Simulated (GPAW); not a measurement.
# Mg2Ge (Fm-3m) in GPAW: convergence with convergence criteria

Aim: find how far convergence criteria must go before the results for Mg2Ge settle, at PBE. This setting moves, with any that are tied to it; all else stays.

All numbers are computed with GPAW 26.7.0; they aren't measurements. Logs are shortened: lines on timing, memory, paths and dates and some standing lists are left out, and cuts for length are marked. The log counts tension as positive stress, the text compression.

### Step 1. The crystal as given

It takes space group Fm-3m (No. 225, cubic). Conventional cell: a = 6.378 Å, b = 6.378 Å, c = 6.378 Å, α = 90.00°, β = 90.00°, γ = 90.00°. Ge (site symmetry m-3m) is surrounded by 8 Mg at 2.76 Å. Mg (site symmetry -43m) has 4 Ge at 2.76 Å as nearest neighbours.

### Step 2. With convergence criteria density=0.001 energy=0.01 eigenstates=0.0001

Contents of run.py:

```python
from ase import Atoms
from ase.dft.bandgap import bandgap
from ase.io import write
from ase.units import GPa
from gpaw import GPAW, PW

atoms = Atoms(['Ge', 'Mg', 'Mg'],
              cell=[[0.0, 3.189, 3.189],
                    [3.189, 0.0, 3.189],
                    [3.189, 3.189, 0.0]],
              scaled_positions=[[0.0, 0.0, 0.0],
                                [0.75, 0.75, 0.75],
                                [0.25, 0.25, 0.25]],
              pbc=True)

calc = GPAW(mode=PW(800),
            xc='PBE',
            kpts={'size': (7, 7, 7), 'gamma': True},
            occupations={'name': 'fermi-dirac', 'width': 0.05},
            nbands=22,
            convergence={'density': 0.001, 'energy': 0.01, 'eigenstates': 0.0001},
            maxiter=100,
            txt='gpaw.txt')
atoms.calc = calc
energy = atoms.get_potential_energy()
forces = atoms.get_forces()
stress = atoms.get_stress()
calc.write('gs.gpw')
write('result.traj', atoms)
print(f'Energy: {energy:.6f} eV')
print('Forces (eV/A):')
print(forces.round(4))
print('Stress (GPa):', (stress / GPa).round(3))
print('Fermi level:', round(calc.get_fermi_level(), 4), 'eV')
print(f'Gap: {bandgap(calc)[0]:.4f} eV, direct: {bandgap(calc, direct=True)[0]:.4f} eV')
```

Potentials or basis: GPAW PAW data sets (gpaw-data 1.2.1), pw.

On the command line:

```
> OMP_NUM_THREADS=1 python run.py
```

gpaw.txt:

```text
__  _  _
 | _ |_)|_||  |
 |__||  | ||/\| - 26.7.0

Input parameters:
  mode=PW(ecut=800.0),
  convergence={'density': 0.001, 'energy': 0.01, 'eigenstates': 0.0001},
  kpts=MonkhorstPack(size=(7, 7, 7), gamma=True),
  maxiter=100,
  nbands=22,
  occupations=Occupations(name='fermi-dirac', width=0.05),
  xc=XC(name='PBE')

Diagonalizing LCAO Hamiltonian
Converting LCAO to pw mode

                      Mg

            Mg

       Ge

Atoms  # Å, Bohr magnetons
|   | symbol |        x |        y |        z |    initial magnetic moments |
|---|--------|----------|----------|----------|-----------------------------|
| 0 |     Ge | 0.000000 | 0.000000 | 0.000000 | ( 0.0000,  0.0000,  0.0000) |
| 1 |     Mg | 4.783500 | 4.783500 | 4.783500 | ( 0.0000,  0.0000,  0.0000) |
| 2 |     Mg | 1.594500 | 1.594500 | 1.594500 | ( 0.0000,  0.0000,  0.0000) |

Unit cell  # Å
| periodic |        x |        y |        z |  lengths |    angles |
|----------|----------|----------|----------|----------|-----------|
|      yes | 0.000000 | 3.189000 | 3.189000 | 4.509927 | 60.000000 |
|      yes | 3.189000 | 0.000000 | 3.189000 | 4.509927 | 60.000000 |
|      yes | 3.189000 | 3.189000 | 0.000000 | 4.509927 | 60.000000 |

Number of symmetries: 48
Symmetry operations  # r_c * U_cc + t_c -> r_c
|    | kind |            matrix            |
|----|------|------------------------------|
|  0 |  σ   |  1, 0, 0,  1, 0,-1,  1,-1, 0 |
|  1 |  C2  |  1, 0, 0,  1,-1, 0,  1, 0,-1 |
|  2 |  E   |  1, 0, 0,  0, 1, 0,  0, 0, 1 |
|  3 |  σ   |  1, 0, 0,  0, 0, 1,  0, 1, 0 |
|  4 |  C4  |  1, 0,-1,  1, 0, 0,  1,-1, 0 |
|  5 |  S6  |  1, 0,-1,  1,-1, 0,  1, 0, 0 |
|  6 |  σ   |  1, 0,-1,  0, 1,-1,  0, 0,-1 |
|  7 |  C3  |  1, 0,-1,  0, 0,-1,  0, 1,-1 |
|  8 |  S6  |  1,-1, 0,  1, 0, 0,  1, 0,-1 |
|  9 |  C4  |  1,-1, 0,  1, 0,-1,  1, 0, 0 |
| 10 |  C3  |  1,-1, 0,  0,-1, 1,  0,-1, 0 |
| 11 |  σ   |  1,-1, 0,  0,-1, 0,  0,-1, 1 |
[... 135 lines left out ...]
  PPCG
  Converge bands: occupied
  niter=2

density mixing:
  MSR1-Mixer
  Pratt-step length: 0.05
  Maximum mixing coefficient: 0.75
  Old densities: 10
  SVD Regularization: 0.005
  Good broyden scale: 1.0
  Trust region scale: 1.0
  Backstep threshold: 4.0
  History deletion threshold: 6.0
  Fourier metric: weight=20.0, sigma=0.015

occupation numbers:
  Fermi-Dirac:
    width: 0.0500  # eV

poisson solver:
  ecut: 6400.0  # eV

xc functional:
  name: PBE with 2 nearest neighbor stencil

convergence criteria:
- Maximum integral of absolute [dens]ity change: 0.001 electrons / valence electron
- Maximum [total energy] change in last 3 cyles: 0.01 eV / valence electron
- Maximum integral of absolute [eigenst]ate change: 0.0001 eV^2 / valence electron
maximum number of iterations: 100

SCF iterations
|iter     | |      energy | eigst |  dens |
|---------|-|-------------|-------|-------|
|iter:   1| |   -8.861590 | +0.24 |       |
|iter:   2| |   -8.800413 | -1.99 | -1.17 |
|iter:   3| |   -8.550294 | -1.69 | -1.20 |
|iter:   4| |   -8.553771 | -3.29 | -1.84 |
|iter:   5| |   -8.554462c| -3.90 | -2.30 |
|iter:   6| |   -8.554471c| -4.71c| -3.52c|

Converged in 6 steps
Energy contributions relative to reference atoms: (reference = -67996.927630)

Energy contributions:
  Kinetic:          10.458330
  Coulomb:          -6.236557
  Zero:             -0.050859
  External:          0.000000
  Xc:              -12.724988
  Entropy:          -0.000794
  Spinorbit:         0.000000
  ----------------------------
  Free energy:      -8.554868
  Extrapolated:     -8.554471

dipole moment: (-20.794543, -20.794543, -20.794543)  # |e|*Ang

Fermi level: 4.668
Eigenvalues  # (at kpt = [0.000, 0.000, 0.000])
| band index |      eig [eV] | occ [0-2] |
|------------|---------------|-----------|
|          0 |       -71.664 |     2.000 |
|        ... |               |           |
|          4 |       -38.447 |     2.000 |
|          5 |       -38.434 |     2.000 |
|          6 |       -38.434 |     2.000 |
|          7 |       -38.434 |     2.000 |
|          8 |        -5.196 |     2.000 |
|          9 |         4.552 |     1.823 |
[... 8 lines left out ...]
|         18 |        10.753 |     0.000 |
|         19 |        11.636 |     0.000 |
|        ... |               |           |
|         21 |        11.636 |     0.000 |

Gap: 0.265 eV
Transition (v -> c):
  (s=0, k=0, n=11, [0.00, 0.00, 0.00]) -> (s=0, k=16, n=12, [0.43, 0.43, 0.00])
Direct/indirect transitions are different
Direct gap: 1.080 eV
Transition at: (s=0, k=0, n=11, [0.00, 0.00, 0.00])

Forces  # eV/Ang
|        x |        y |        z |
|----------|----------|----------|
| -0.00000 | -0.00000 | -0.00000 |  # Ge   0
|  0.00000 | -0.00000 | -0.00000 |  # Mg   1
|  0.00000 |  0.00000 | -0.00000 |  # Mg   2

Stress tensor  # eV/Ang^3
|         x |         y |         z |
|-----------|-----------|-----------|
| -0.007028 | -0.000000 |  0.000000 |
| -0.000000 | -0.007028 |  0.000000 |
|  0.000000 |  0.000000 | -0.007028 |

# Writing to gs.gpw (mode='')
```

stdout:

```text
Energy: -8.554471 eV
Forces (eV/A):
[[-0. -0. -0.]
 [ 0. -0. -0.]
 [ 0.  0. -0.]]
Stress (GPa): [-1.126 -1.126 -1.126  0.     0.    -0.   ]
Fermi level: 4.6682 eV
Gap: 0.2653 eV, direct: 1.0798 eV
```

It took 22 s on 1 thread of Arm Neoverse V1, shared host; peak memory 0.2 GiB.

What came out:

```yaml
Free_energy: -8.5549 eV
Pressure: 1.1 GPa
Band_gap_on_the_k_mesh: 0.27 eV, indirect (least direct gap 1.08 eV)
```

### Step 3. With convergence criteria default

run.py, as its differences from that of step 2:

```diff
@@ -20,3 +20,2 @@
             nbands=22,
-            convergence={'density': 0.001, 'energy': 0.01, 'eigenstates': 0.0001},
             maxiter=100,
```

Potentials or basis: GPAW PAW data sets (gpaw-data 1.2.1), pw.

On the command line:

```
> OMP_NUM_THREADS=1 python run.py
```

Wall time 29 s (1 thread of Arm Neoverse V1, shared host); peak memory 0.2 GiB.

It converged, with:

* Free energy: -8.5549 eV
* Pressure: 1.1 GPa
* Band gap on the k mesh: 0.27 eV, indirect (least direct gap 1.08 eV)

### Step 4. With convergence criteria density=1e-05 energy=1e-05

run.py, as its differences from that of step 3:

```diff
@@ -20,2 +20,3 @@
             nbands=22,
+            convergence={'density': 1e-05, 'energy': 1e-05},
             maxiter=100,
```

On the command line:

```
> OMP_NUM_THREADS=1 python run.py
```

Run time: 31 s. Hardware: 1 thread of Arm Neoverse V1, shared host; peak memory 0.2 GiB.

The run converged. Its results:

| Quantity | Value |
| --- | --- |
| Free energy | -8.5549 eV |
| Pressure | 1.1 GPa |
| Band gap on the k mesh | 0.27 eV, indirect (least direct gap 1.08 eV) |

### Step 5. With convergence criteria density=1e-05 forces=0.0001

run.py, as its differences from that of step 4:

```diff
@@ -20,3 +20,3 @@
             nbands=22,
-            convergence={'density': 1e-05, 'energy': 1e-05},
+            convergence={'density': 1e-05, 'forces': 0.0001},
             maxiter=100,
```

On the command line:

```
> OMP_NUM_THREADS=1 python run.py
```

It took 33 s on 1 thread of Arm Neoverse V1, shared host; peak memory 0.2 GiB.

The run converged. Its results:

```yaml
Free_energy: -8.5549 eV
Pressure: 1.1 GPa
Band_gap_on_the_k_mesh: 0.27 eV, indirect (least direct gap 1.08 eV)
```

### Step 6. With convergence criteria density=1e-06 energy=1e-06 eigenstates=1e-10

run.py, as its differences from that of step 5:

```diff
@@ -20,3 +20,3 @@
             nbands=22,
-            convergence={'density': 1e-05, 'forces': 0.0001},
+            convergence={'density': 1e-06, 'energy': 1e-06, 'eigenstates': 1e-10},
             maxiter=100,
```

Potentials or basis: GPAW PAW data sets (gpaw-data 1.2.1), pw.

On the command line:

```
> OMP_NUM_THREADS=1 python run.py
```

Wall time 33 s (1 thread of Arm Neoverse V1, shared host); peak memory 0.2 GiB.

The run converged. Its results:

```
Free energy            : -8.5549 eV
Pressure               : 1.1 GPa
Band gap on the k mesh : 0.27 eV, indirect (least direct gap 1.08 eV)
```

### Step 7. The series at a glance

```tsv
convergence criteria	energy less the tightest run, at zero smearing (meV/atom)	SCF cycles	CPU time (s)	peak memory (GiB)
density=0.001 energy=0.01 eigenstates=0.0001	0.00	6	22	0.2
default	0.00	8	29	0.2
density=1e-05 energy=1e-05	0.00	9	31	0.2
density=1e-05 forces=0.0001	0.00	10	33	0.2
density=1e-06 energy=1e-06 eigenstates=1e-10	0.00	10	33	0.2
```

Against the tightest run, the energy stays within 1 meV/atom from density=0.001 energy=0.01 eigenstates=0.0001 on. The tightest run that finished is the yardstick and may itself not be fully converged.

Caveats: an odd mesh through Γ misses points on the zone boundary, where band edges often lie.
